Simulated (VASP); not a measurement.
# VH2 (Fm-3m) in VASP: further runs, part 2 of 2

VASP 6.6.1.

## 4. Single point, PBE

This run uses another cell than the first one, of 6.15 Å³/atom, 0.989 times its volume.

INCAR

```
ALGO     = Normal         # electronic algorithm
EDIFF    = 1E-6           # SCF threshold, eV
ENCUT    = 520            # plane-wave cutoff, eV
GGA      = PE             # functional
ISIF     = 2              # what is computed and relaxed
ISMEAR   = 0              # smearing method
LASPH    = T              # aspherical terms in the spheres
LCHARG   = F              # write CHGCAR
LREAL    = F              # projectors in reciprocal space
LWAVE    = F              # write WAVECAR
NBANDS   = 14             # bands
NELM     = 100            # most SCF steps
PREC     = Accurate       # precision mode
SIGMA    = 0.1            # smearing width, eV
```

KPOINTS

```
k-points
0
Gamma
  8 8 8
```

POSCAR

```
VH2
1.0
    0.0000000000      2.0975787600      2.0975787600
    2.0975787600      0.0000000000      2.0975787600
    2.0975787600      2.0975787600      0.0000000000
V H
1 2
Direct
    0.0000000000      0.0000000000      0.0000000000
    0.7500000000      0.7500000000      0.7500000000
    0.2500000000      0.2500000000      0.2500000000
```

Potentials or basis: VASP PAW PBE potentials, release 64 (V_sv, H).

Launch:

```
$ cat potpaw_PBE.64/V_sv/POTCAR potpaw_PBE.64/H/POTCAR > POTCAR
$ mpirun -np 1 vasp_std > vasp.out
```

OUTCAR:

```text
EDIFF = 1E-6
   ENCUT = 520
   GGA = PE
   ISIF = 2
   ISMEAR = 0
   LASPH = T
   LREAL = F
   NELM = 100
   PREC = Accurate

 ion  position               nearest neighbor table
   1  0.000  0.000  0.000-   2 1.82   2 1.82   2 1.82   2 1.82   3 1.82   3 1.82   3 1.82   3 1.82

   2  0.750  0.750  0.750-   1 1.82   1 1.82   1 1.82   1 1.82
   3  0.250  0.250  0.250-   1 1.82   1 1.82   1 1.82   1 1.82

  LATTYP: Found a face centered cubic cell.
 ALAT       =     4.1951575200

  Lattice vectors:

 A1 = (   0.0000000000,   2.0975787600,   2.0975787600)
 A2 = (   2.0975787600,   0.0000000000,   2.0975787600)
 A3 = (   2.0975787600,   2.0975787600,   0.0000000000)

Analysis of symmetry for initial positions (statically):
=====================================================================
 Subroutine PRICEL returns:
 Original cell was already a primitive cell.

 Routine SETGRP: Setting up the symmetry group for a
 face centered cubic supercell.

 Subroutine GETGRP returns: Found 48 space group operations
 (whereof 48 operations were pure point group operations)
 out of a pool of 48 trial point group operations.

The static configuration has the point symmetry O_h .

Analysis of symmetry for dynamics (positions and initial velocities):
=====================================================================
 Subroutine PRICEL returns:
 Original cell was already a primitive cell.

 Routine SETGRP: Setting up the symmetry group for a
 face centered cubic supercell.

 Subroutine GETGRP returns: Found 48 space group operations
 (whereof 48 operations were pure point group operations)
 out of a pool of 48 trial point group operations.

The dynamic configuration has the point symmetry O_h .

 Subroutine INISYM returns: Found 48 space group operations
 (whereof 48 operations are pure point group operations),
 and found     1 'primitive' translations

----------------------------------------------------------------------------------------

                                     Primitive cell

  volume of cell :      18.4580

  direct lattice vectors                    reciprocal lattice vectors
     0.000000000  2.097578760  2.097578760    -0.238370072  0.238370072  0.238370072
     2.097578760  0.000000000  2.097578760     0.238370072 -0.238370072  0.238370072
     2.097578760  2.097578760  0.000000000     0.238370072  0.238370072 -0.238370072

  length of vectors
     2.966424331  2.966424331  2.966424331     0.412869076  0.412869076  0.412869076

  position of ions in fractional coordinates (direct lattice)
     0.000000000  0.000000000  0.000000000
     0.750000000  0.750000000  0.750000000
     0.250000000  0.250000000  0.250000000

  ion indices of the primitive-cell ions
   primitive index   ion index
                 1           1
                 2           2
                 3           3

----------------------------------------------------------------------------------------

 KPOINTS: k-points

Automatic generation of k-mesh.
 Grid dimensions read from file:
 generate k-points for:    8    8    8

 Generating k-lattice:
[... 45 lines left out ...]
   number of dos      NEDOS =    301   number of ions     NIONS =      3
   total plane-waves  NPLWV =  13824
   dimension x,y,z NGX =    24 NGY =   24 NGZ =   24
   dimension x,y,z NGXF=    48 NGYF=   48 NGZF=   48
   ions per type =               1   2
   NGX,Y,Z   is equivalent  to a cutoff of  13.45, 13.45, 13.45 a.u.
   NGXF,Y,Z  is equivalent  to a cutoff of  26.90, 26.90, 26.90 a.u.
 SYSTEM =  unknown system
   PREC   = accura    normal or accurate (medium, high low for compatibility)
   ISTART =      0    job   : 0-new  1-cont  2-samecut
   ICHARG =      2    charge: 1-file 2-atom 10-const
   ISPIN  =      1    spin polarized calculation?
   LNONCOLLINEAR =      F non collinear calculations
   LSORBIT =      F    spin-orbit coupling
   LASPH  =      T    aspherical Exc in radial PAW
   ENCUT  =  520.0 eV  38.22 Ry    6.18 a.u.   5.52  5.52  5.52*2*pi/ulx,y,z
   NELM   =    100;   NELMIN=  2; NELMDL= -5     # of ELM steps
   EDIFF  = 0.1E-05   stopping-criterion for ELM
   LREAL  =      F    real-space projection
   EDIFFG = 0.1E-04   stopping-criterion for IOM
   NSW    =      0    number of steps for IOM
   IBRION =     -1    ionic relax: 0-MD 1-quasi-New 2-CG
   NFREE  =      0    steps in history (QN), initial steepest desc. (CG)
   ISIF   =      2    stress and relaxation
   ISYM   =      2    0-nonsym 1-usesym 2-fastsym
   POTIM  = 0.5000    time-step for ionic-motion
   TEBEG  =    0.0;   TEEND  =   0.0 temperature during run
   PSTRESS=    0.0 pullay stress
   NELECT =      15.0000    total number of electrons
   NUPDOWN=      -1.0000    fix difference up-down
   EMIN   =  10.00;   EMAX   =-10.00  energy-range for DOS
   EFERMI =   0.00;   METHOD = LEGACY
   ISMEAR =     0;   SIGMA  =   0.10  broadening in eV -4-tet -1-fermi 0-gaus
   EFERMI_NEDOS =   21; number of points for ismear=-14 and -15
   IALGO  =     38    algorithm
   IMIX   =      4    mixing-type and parameters
     AMIX     =   0.40;   BMIX     =  1.00
     AMIX_MAG =   1.60;   BMIX_MAG =  1.00
  volume/ion in A,a.u.               =       6.15        41.52
  Fermi-wavevector in a.u.,A,eV,Ry     =   1.527720  2.886971 31.755006  2.333927
  Thomas-Fermi vector in A             =   2.635577
   LORBIT       =      0    0 simple, 1 ext, 2 COOP (PROOUT), +10 PAW based schemes
   GGA     = PE    functional components
   LHFCALC =     F    Hartree Fock is set to
   AEXX    =    0.0000 exact exchange contribution
   IVDW    =     0    specifies the selected vdW correction
   LEPSILON=     F    determine dielectric tensor
   LRPA    =     F    only Hartree local field effects (RPA)
 non-spin polarized calculation
 Gauss-broadening in eV      SIGMA  =   0.10
  energy-cutoff  :      520.00
  volume of cell :       18.46
 maximum number of plane-waves:       531
 NGX is ok and might be reduce to    24
   NGX = 11   NGY = 11   NGZ = 11

 number of electron      14.9999994 magnetization

 Free energy of the ion-electron system (eV)
  ---------------------------------------------------
  ext. energy  EPLUGINS =         0.00000000
  ---------------------------------------------------
  free energy    TOTEN  =       -16.38167065 eV

  energy without entropy =      -16.37085624  energy(sigma->0) =      -16.37626345

 E-fermi :   8.6778     XC(G=0): -12.3941

 val. band max:        8.6559741541   @ k =   0.2500   0.2500   0.0000
 cond. band min:       8.7119446243   @ k =   0.3750   0.2500   0.1250
 fundamental gap:      0.0559704702
 Fermi energy:         8.6777993904

 k-point     1 :       0.0000    0.0000    0.0000
  band No.  band energies     occupation
      1     -55.8976      2.00000
      2     -29.5705      2.00000
      3     -29.5705      2.00000
      4     -29.5705      2.00000
      5      -3.0021      2.00000
      6       7.6583      2.00000
      7       7.6583      2.00000
      8       7.6583      2.00000
      9       9.4357      0.00000
     10       9.4357      0.00000
     11       9.7647      0.00000
     12      24.7885      0.00000
     13      26.2469      0.00000
     14      26.2469      0.00000
[... 377 lines left out ...]
      1     -55.8284      2.00000
      2     -29.9102      2.00000
      3     -29.7261      2.00000
      4     -29.6513      2.00000
      5       1.4301      2.00000
      6       2.6825      2.00000
      7       6.7371      2.00000
      8       8.4969      1.98947
      9      10.0451      0.00000
     10      11.0401      0.00000
     11      12.7802      0.00000
     12      17.2726      0.00000
     13      17.8528      0.00000
     14      22.3987      0.00000

 [... further k-points ...]

------------------------ aborting loop because EDIFF is reached ----------------------------------------

  FORCE on cell =-STRESS in cart. coord.  units (eV):
  Direction    XX          YY          ZZ          XY          YZ          ZX
  --------------------------------------------------------------------------------------
  -------------------------------------------------------------------------------------
  Total        0.2510081      0.2510081      0.2510081     -0.0000000     -0.0000000      0.0000000
  in kB       21.7878073     21.7878073     21.7878073     -0.0000000     -0.0000000      0.0000000
  external PRESSURE =      21.7878073 kB  Pullay stress =       0.0000000 kB

 VOLUME and BASIS-vectors are now :
 -----------------------------------------------------------------------------
  energy-cutoff  :      520.00
  volume of cell :       18.46
      direct lattice vectors                 reciprocal lattice vectors
     0.000000000  2.097578760  2.097578760    -0.238370072  0.238370072  0.238370072
     2.097578760  0.000000000  2.097578760     0.238370072 -0.238370072  0.238370072
     2.097578760  2.097578760  0.000000000     0.238370072  0.238370072 -0.238370072

 POSITION                                       TOTAL-FORCE (eV/Angst)
 -----------------------------------------------------------------------------------
      0.00000      0.00000      0.00000         0.000000      0.000000      0.000000
      3.14637      3.14637      3.14637         0.000000      0.000000      0.000000
      1.04879      1.04879      1.04879        -0.000000     -0.000000     -0.000000
 -----------------------------------------------------------------------------------
    total drift:                               -0.000000      0.000000      0.000000

  FREE ENERGIE OF THE ION-ELECTRON SYSTEM (eV)
  ---------------------------------------------------
  free  energy   TOTEN  =       -16.3816706532 eV

  energy  without entropy=      -16.3708562418  energy(sigma->0) =      -16.37626345
```

Run time: 5.8 s. Hardware: 1 thread of Intel Xeon 6975P-C (Granite Rapids), shared host; peak memory 0.13 GiB.

What came out:

| Quantity | Value |
| --- | --- |
| Free energy | -16.3817 eV |
| Pressure | 2.2 GPa |
| Band gap on the k mesh | none (metal or under the smearing width) |

Levels at points of the mesh, in eV from the Fermi level:
```tsv
k point	band 5	band 6	band 7	band 8	band 9	band 10	band 11	band 12
(0.00, 0.00, 0.00)	-11.68	-1.02	-1.02	-1.02	0.76	0.76	1.09	16.11
(0.50, 0.00, 0.00)	-8.08	-5.72	-0.90	-0.90	1.55	1.55	4.38	7.77
(0.50, 0.50, 0.00)	-6.63	-5.72	-3.75	1.65	1.67	1.67	7.14	8.04
```

## 5. Overview

```tsv
task	cell	k mesh	cutoff (eV)	gap on the mesh (eV)	pressure (GPa)
single point	Fm-3m, 6.22 Å³/atom	18 × 18 × 18	520	none	0.0
relaxation of cell and atoms	relaxed	18 × 18 × 18	600	none	0.1
single point	Fm-3m, 6.15 Å³/atom	8 × 8 × 8	520	none	2.2
```

Alike in all rows: level PBE; potentials or basis VASP PAW PBE potentials, release 64 (V_sv, H); no spin polarisation; smearing gaussian 0.1 eV.

Absolute energies hang on the potentials; compare differences alone.
